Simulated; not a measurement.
The cell comes from COD entry 1523806, which wasn't checked; take it as a given geometry. It is an old determination, and later ones may differ.

ZnNi: DFT, PBE, PAW with the program's default frozen-core files, scalar-relativistic.

```yaml
crystal:
  lattice:
    - [2.9083, 0.0, 0.0]
    - [0.0, 2.9083, 0.0]
    - [0.0, 0.0, 2.9083]
  atoms:
    - { symbol: Zn, position: [0.5, 0.5, 0.5] }
    - { symbol: Ni, position: [0.0, 0.0, 0.0], spin: 1.5 }
magnetization:
  spin_polarized: true
kpoints:
  mp_grid: { grid: [13, 13, 13] }
  band_path:
    path:
      - [0.0, 0.0, 0.0]
      - [0.0, 0.5, 0.0]
      - [0.5, 0.5, 0.0]
      - [0.0, 0.0, 0.0]
      - [0.5, 0.5, 0.5]
      - [0.0, 0.5, 0.0]
      - [0.5, 0.5, 0.5]
      - [0.5, 0.5, 0.0]
    npoints: 8
scf:
  occupations: { method: fermi_dirac, width: 0.08 }
hamiltonian:
  xc: pbe
  pseudopotentials: { kind: paw }
output:
  forces: true
  stress: true
  eigenvalues: true
  efg: { contact_densities: true }
  populations: true
  bader: true
  dos: { projected: true, de: 0.2, e_range: [-14, 8] }
```

Output:

```
Engine: dft
Pseudopotentials: kind: paw
Pseudopotential: Zn, paw, valence charge 12, recommended cutoff 420 eV (normal)
Pseudopotential: Ni, paw, valence charge 18, recommended cutoff 420 eV (normal)
Functional definition: PBE
  parameter kappa = 0.804
  parameter beta = 0.06672455060314922
  exchange = pbe_x(kappa = kappa, mu = beta*pi^2/3)
  correlation = pbe_c(beta = beta)
Crystal: 2 atoms, lattice volume = 24.599 Å³
Basis set: ecut = 420 eV, 461 PW (Γ), exchange–correlation on 40×40×40 points (8 copies of the dense FFT grid, shifted against one another)
Bands: 20, of which v1, the nominal top of the filled ones, is band 15 counted from 1 (14 counted from 0)
Symmetry: 48 space group operations
Space group: Pm-3m (ITA 221), of the structure as read, at distance tolerance 2.9e-5 Å
Magnetic group: BNS 221.92 (UNI 1594), of the structure as read, at distance tolerance 2.9e-5 Å
k-points: 84 of 2197
Non-local potential: Zn, projectors of the file, l = 0: 2, l = 1: 2, l = 2: 3, l = 3: 1
Non-local potential: Ni, projectors of the file, l = 0: 3, l = 1: 2, l = 2: 3, l = 3: 1
PAW form: soft (Blöchl's): semilocal exchange-correlation on the pseudo side does not see the compensation charge
PAW one-centre angular grid: Zn, 590 points (default); XC on 64 Gauss nodes
PAW one-centre angular grid: Ni, 590 points (default); XC on 64 Gauss nodes
Initial density: superposition of atomic densities (chi_scale 0.1, normalization cell)
Starting moments: Σ|m| = 1.5 μB on 1 of 2 sites
Initial wavefunctions: pseudopotential atomic-orbital guess
Functional: x = pbe(κ = 0.804, μ = 0.2195149727645171), c = pbe(β = 0.06672455060314922)
SCF iter   1: F=—  HF=-9157.969523 eV  |F-HF|=—  |Δ(HF+E_count)|=         —  Δρ=1.25e-1 (↑9.95e-2 ↓1.25e-1)  dr2=1.49e0  dr2_m=2.52e0  M=0.307 μB ∫|m|=0.386 μB  β_m=0.30  ethr=3.10e-3  ⟨swp⟩=5.3  Hψ=14152  notcnv=0
Mixer restart at iter 1: flushing history
preconditioner: auto → none  [metal: Δε(μ)=0.018 eV  Ē_g=11.436 eV  σ=0.080 eV  W_gap=0.06  n_scr=6 (ndim 8)  ℏωp=35.1 eV  f_vac=0.000  D(μ)=1.10/eV (n_scr^D=6)  sad-step TF]
SCF iter   2: F=—  HF=-9158.418703 eV  |F-HF|=—  |Δ(HF+E_count)|=   4.49e-1  Δρ=9.94e-2 (↑6.88e-2 ↓9.94e-2)  dr2=6.67e-1  dr2_m=1.53e0  M=0.238 μB ∫|m|=0.304 μB  β_m=0.65  ethr=3.10e-3  ⟨swp⟩=2.1  Hψ=6890  notcnv=0  defer=59
SCF iter   3: F=—  HF=-9159.904454 eV  |F-HF|=—  |Δ(HF+E_count)|=    1.49e0  Δρ=6.64e-2 (↑6.64e-2 ↓4.54e-2)  dr2=1.62e0  dr2_m=5.97e-2  M=0.101 μB ∫|m|=0.132 μB  β_m=0.52  ethr=2.22e-3  ⟨swp⟩=3.1  Hψ=7828  notcnv=0  defer=60
SCF iter   4: F=—  HF=-9159.325324 eV  |F-HF|=—  |Δ(HF+E_count)|=   5.79e-1  Δρ=3.30e-2 (↑2.24e-2 ↓3.30e-2)  dr2=5.62e-1  dr2_m=7.12e-3  M=0.041 μB ∫|m|=0.060 μB  β_m=0.39  ethr=2.22e-3  ⟨swp⟩=2.6  Hψ=7476  notcnv=0  defer=61
SCF iter   5: F=—  HF=-9159.215430 eV  |F-HF|=—  |Δ(HF+E_count)|=   1.10e-1  Δρ=6.20e-3 (↑4.65e-3 ↓6.20e-3)  dr2=6.57e-3  dr2_m=1.34e-3  M=0.038 μB ∫|m|=0.054 μB  β_m=0.49  ethr=1.87e-3  ⟨swp⟩=2.3  Hψ=5257  notcnv=0  defer=64
SCF iter   6: F=—  HF=-9159.230790 eV  |F-HF|=—  |Δ(HF+E_count)|=   1.54e-2  Δρ=5.17e-3 (↑5.17e-3 ↓2.59e-3)  dr2=6.08e-3  dr2_m=1.30e-3  M=0.030 μB ∫|m|=0.040 μB  β_m=0.74  ethr=2.19e-5  ⟨swp⟩=2.0  Hψ=7519  notcnv=0  defer=66
SCF iter   7: F=—  HF=-9159.234275 eV  |F-HF|=—  |Δ(HF+E_count)|=   3.49e-3  Δρ=3.21e-3 (↑3.21e-3 ↓1.99e-3)  dr2=4.11e-3  dr2_m=1.16e-4  M=0.014 μB ∫|m|=0.018 μB  β_m=0.81  ethr=2.03e-5  ⟨swp⟩=2.0  Hψ=4180  notcnv=0  defer=66
SCF iter   8: F=—  HF=-9159.234330 eV  |F-HF|=—  |Δ(HF+E_count)|=   5.42e-5  Δρ=1.25e-3 (↑1.25e-3 ↓5.30e-4)  dr2=5.18e-4  dr2_m=3.47e-5  M=0.006 μB ∫|m|=0.008 μB  β_m=0.91  ethr=1.37e-5  ⟨swp⟩=1.8  Hψ=3790  notcnv=0  defer=66
SCF iter   9: F=—  HF=-9159.234371 eV  |F-HF|=—  |Δ(HF+E_count)|=   4.11e-5  Δρ=1.62e-4 (↑1.62e-4 ↓5.61e-5)  dr2=8.01e-6  dr2_m=7.74e-7  M=0.001 μB ∫|m|=0.001 μB  β_m=0.91  ethr=1.73e-6  ⟨swp⟩=2.0  Hψ=4008  notcnv=0  defer=66
SCF iter  10: F=—  HF=-9159.234372 eV  |F-HF|=—  |Δ(HF+E_count)|=   1.49e-6  Δρ=1.21e-5 (↑4.53e-6 ↓1.21e-5)  dr2=2.56e-8  dr2_m=6.91e-9  M=0.000 μB ∫|m|=0.000 μB  β_m=0.90  ethr=2.67e-8  ⟨swp⟩=2.1  Hψ=5021  notcnv=0  defer=66
SCF iter  11: F=—  HF=-9159.234372 eV  |F-HF|=—  |Δ(HF+E_count)|=   1.90e-8  Δρ=6.55e-6 (↑6.55e-6 ↓5.68e-6)  dr2=2.51e-8  dr2_m=1.02e-10  M=0.000 μB ∫|m|=0.000 μB  β_m=0.87  ethr=8.52e-11  ⟨swp⟩=2.0  Hψ=5918  notcnv=0  defer=66
SCF iter  12: F=-9159.234372 eV  HF=-9159.234372 eV  |F-HF|=3.63e-9  |Δ(HF+E_count)|=   3.21e-9  Δρ=2.38e-6 (↑2.27e-6 ↓2.38e-6)  dr2=3.88e-9  dr2_m=6.92e-12  M=0.000 μB ∫|m|=0.000 μB  ethr=8.35e-11  ⟨swp⟩=4.3  Hψ=11617  notcnv=0
SCF 1 converged in 12 iterations: F = -9159.234372 eV  dr2 = 3.88e-9
  greatest PAW one-centre occupation: 1.001 electrons in one spin orbital (limit 2), on the Ni atom at site 1 (counted from 0), in its partial waves of l = 1
WARN: the starting moments were not kept: the SCF closed with an absolute magnetisation of 3.6e-6 μB, where they sum to 1.5 μB in size (1 site). That is at most 0.1 of that sum. Measured as dr2_m measures the in/out step, that magnetisation stands 1.9e-11 eV from none, at or under the dr2_threshold of 1.0e-7 eV: it is no larger than a step whose dr2_m would equal this threshold. The system may hold no moment; this SCF shows only that its start led to no more than that. To try another start: raise the starting moments (crystal.atoms[].spin, magnetization.per_species, magnetization.initial_magnetization, or on a non-collinear deck that types none of these the spinor_matrix: blocks that start its atoms; where the total moment is fixed, keep their sum and leave initial_magnetization as it is; typed ones take the place of any that the run laid by itself, positive ones on a crystal's lanthanoids without a Hubbard term where scf.initial_density.shell_occupations: [] is typed) or, if the notice of its spin-set hold's release reads "site moments contracting" or "site moments show no strong build", lengthen the hold (scf.mixing.spin_hold: { on: { confirm: 4 } }). Each may lead to a state that holds a moment. A second SCF, from the converged charge density, with the starting moments and any scf.initial_density.shell_occupations laid on it anew, would have followed, and was not run: the deck does not ask for one (magnetization.retry_lost_moments is false, the default). To let it run, set magnetization.retry_lost_moments: true and run the deck again, where that key's refused combinations let it; where memory then withholds it, that run's warning says so.
NSCF: frozen V_eff on 57 k-points
SCF converged after 12 iterations
Magnetization: 0.0000 μB (15.0000 up, 15.0000 down)
Absolute magnetization: 0.0000 μB (∫|ρ↑−ρ↓|, with the PAW one-centre terms)
Spin contamination: 0.0000 ħ² per cell (⟨S²⟩ above its minimum at these occupations)
Per-site moments (μB) at R_I (Å): [(6.416090070013981e-8, 1.0389479437533418), (2.7721256798144965e-6, 1.0389479437533418)]
Free energy (F): -9159.234372 eV
Harris-Foulkes:  -9159.234372 eV  (|F-HF|=3.63e-9)
Internal energy: -9159.209583 eV  (E = F + TS)
E sigma→0 (E₀):  -9159.221978 eV
Entropy (-TS):   -0.024789 eV (-12.394 meV/atom)
Fermi energy:    14.688159 eV
--- Per-component energies (eV) ---
  E_band       = -243.103927
  E_kinetic    = 415.763666
  E_local      = -5176.346842  (includes V_loc(G=0)·N_el)
  E_nonlocal   = 1250.856915
  E_hartree    = 2177.103899
  E_xc         = -222.671546
  E_vxc        = -162.197914  (∫ρ·V_xc dr)
  E_paw        = -3459.019274  (= ΣΔE_a)
  E_vpaw       = -925.391789  (= ΣTr[D̂ρ^β])
  E_aug_tail   = 0.000082  (compensation charges beyond the density's cutoff)
  E_ewald      = -4144.896483
  E_smearing   = -0.024789  (= −TS)
  E_closure    = 0.000000  (closes the sum)
  Σ components = -9159.234372   (vs F -9159.234372, Δ=0.00e0)
--- Forces (eV/Å), atoms counted from 1 ---
  atom   1  Zn     0.00000000    -0.00000000     0.00000000
  atom   2  Ni    -0.00000000     0.00000000    -0.00000000
  max |Σ_I F_I| component: 2.12e-29 eV/Å
--- Stress (GPa, compression-positive) ---
       -2.502190      -0.000000       0.000000
       -0.000000      -2.502190       0.000000
       -0.000000       0.000000      -2.502190
  P = ⅓ Tr σ = -2.5022 GPa (-25.022 kbar)
--- PAW observables at the nuclei: V_zz in 10²¹ V/m², potentials from the cell's mean, atoms counted from 1 ---
  atom   1  Zn V_zz =    -0.000000   η = 0.0000   by run symmetry: forbidden
            electrostatic potential = -3949.658529 V   contact ρ = 166615.320286 e/Å³   contact ρ_s (e/Å³): all electrons +0.000003, valence +0.000004
  atom   2  Ni V_zz =    -0.000000   η = 0.0000   by run symmetry: forbidden
            electrostatic potential = -3574.364938 V   contact ρ = 130397.173438 e/Å³   contact ρ_s (e/Å³): all electrons +0.000007, valence +0.000014
--- Band table (eV; the first three rows and the last of 168) ---
  k-point 0 ↑: bands = ["-88.1723", "-48.5778", "-48.5778", "-48.5778", "4.7437", "7.2138", "7.2138", "7.9662", "7.9662", "7.9662", "12.5947", "12.5947", "13.8026", "13.8026", "13.8026", "21.7810", "21.7810", "21.7810", "27.1206", "27.1206"]
  k-point 1 ↑: bands = ["-88.1722", "-48.5790", "-48.5778", "-48.5778", "4.8542", "7.2267", "7.2386", "7.9558", "7.9558", "7.9709", "12.5891", "12.6010", "13.7516", "13.7516", "13.7984", "20.8375", "21.9627", "21.9627", "27.1666", "27.6988"]
  k-point 2 ↑: bands = ["-88.1720", "-48.5822", "-48.5775", "-48.5775", "5.1808", "7.2628", "7.3114", "7.9269", "7.9269", "7.9837", "12.5734", "12.6014", "13.6170", "13.6170", "13.7865", "19.0246", "22.4884", "22.4884", "27.3054", "28.1515"]
  k-point 83 ↓: bands = ["-88.1688", "-48.5940", "-48.5940", "-48.5940", "7.3448", "7.3585", "7.3585", "8.2618", "8.2618", "11.5197", "11.6296", "11.6296", "14.1010", "14.1010", "18.4193", "19.4497", "19.5548", "19.5548", "21.0962", "21.0962"]
--- Löwdin populations: 2 sites ---
  site symbol       q [e]    m [muB]
     0     Zn     11.1837     0.0000
     1     Ni     18.1421     0.0000
  spilling = 0.022475 (of n_electrons = 30.000000)
--- Bader charges: 2 sites ---
  site symbol  charge [e]  shift [e]    m [muB]
     0     Zn      0.2078     0.0020     0.0000
     1     Ni     -0.2078     0.0020     0.0000
  estimated error of the sums over rays = 3.4e-4 e
```

populations.tsv:

```
# site	symbol	l	j	q_up	q_dn
# orbitals = lowdin
# n_electrons = 30.000000
# spilling = 0.022475
0	Zn	0_4S	-	0.611420	0.611420
0	Zn	2_3D	-	4.980415	4.980415
1	Ni	0_3S	-	0.999052	0.999052
1	Ni	0_4S	-	0.528880	0.528880
1	Ni	1_3P	-	2.999557	2.999557
1	Ni	2_3D	-	4.543555	4.543553
```

bader_charges.tsv:

```
# site	symbol	x_ang	y_ang	z_ang	partial_charge_e	electrons	volume_ang3	relative_density_drop	shared_charge_e	partial_wave_shift_e	spin_moment_mub
# quadrature_error_electrons = 3.4e-4
0	Zn	1.4542	1.4542	1.4542	0.20783	29.79217	11.89	-	0.20783	0.00201	0.00000
1	Ni	0.0000	0.0000	0.0000	-0.20783	28.20783	12.71	-	-0.20783	0.00201	0.00000
```

The run behind this (2 atoms in its input) needed 23 s of wall time on one thread (processor not recorded). The program was a development build.
